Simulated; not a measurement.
**Ca3BiN: the cell at several levels of theory**

The task here is to estimate one member of a computed series from the others.

Program: an electronic-structure code. PAW datasets, plane waves, zero pressure. Calculated at 0 K for a non-magnetic cell.

## The cell

The symmetry is Pm-3m (No. 221, cubic); conventional cell a = 4.900 Å, 23.53 Å³ an atom. Around Ca lie 2 N at 2.45 Å and 4 Bi at 3.47 Å; around Bi lie 12 Ca at 3.47 Å; around N lie 6 Ca at 2.45 Å.

Coordinates:

```
Ca Bi N
1.0
     4.90035    0.00000    0.00000
     0.00000    4.90035    0.00000
     0.00000    0.00000    4.90035
Ca Bi N
3 1 1
Direct
  0.50000 0.00000 0.50000
  0.00000 0.50000 0.50000
  0.50000 0.50000 0.00000
  0.00000 0.00000 0.00000
  0.50000 0.50000 0.50000
```

Set-up of the first run:

Input file input.yaml:

```yaml
crystal:
  lattice:
    - [4.90035347, 0.0, 0.0]
    - [0.0, 4.90035347, 0.0]
    - [0.0, 0.0, 4.90035347]
  atoms:
    - { symbol: Ca, position: [0.5, 0.0, 0.5] }
    - { symbol: Ca, position: [0.0, 0.5, 0.5] }
    - { symbol: Ca, position: [0.5, 0.5, 0.0] }
    - { symbol: Bi, position: [0.0, 0.0, 0.0] }
    - { symbol: "N", position: [0.5, 0.5, 0.5] }
kpoints:
  mp_grid: { grid: [6, 6, 6] }
hamiltonian:
  xc: pbe
scf:
  occupations: { method: fermi_dirac, width: 0.02 }
relax:
  f_tol: 0.005
  cell: {}
```

The run is started by

```
$ dft run input.yaml --threads 4 --pin off --max-ram 5529MiB --backend cpu --events-out ev --progress --plain --runs-dir out
```

Among the steps run: Relaxation with PBE; Relaxing with r2SCAN; Relaxation with PBEsol; Relaxation with LDA.

One of the session's tables, all rows but one given; the rest of the session is left out.

```
 level  a (Å)  volume (Å³/atom)
   PBE      ?                 ?
r2SCAN  4.886            23.327
PBEsol  4.845            22.749
   LDA  4.780            21.840
```

Estimate the missing values for PBE.

The run gave: a (Å): 4.912; volume (Å³/atom): 23.696. In the column «a (Å)» it is the highest.

The volume runs from LDA (least) to PBE (most), a spread of 8.5 %, or 2.8 % in length if all axes shared it alike.

Wall times with 5 atoms in the input: PBE relaxation, 3.4 s; PBEsol relaxation, 4.9 s; LDA relaxation, 5.4 s; r2SCAN relaxation, 7.8 s. They ran on 4 threads of Arm Neoverse V2. Each time covers all that its run computed. The hosts were shared, and the program was a development build.
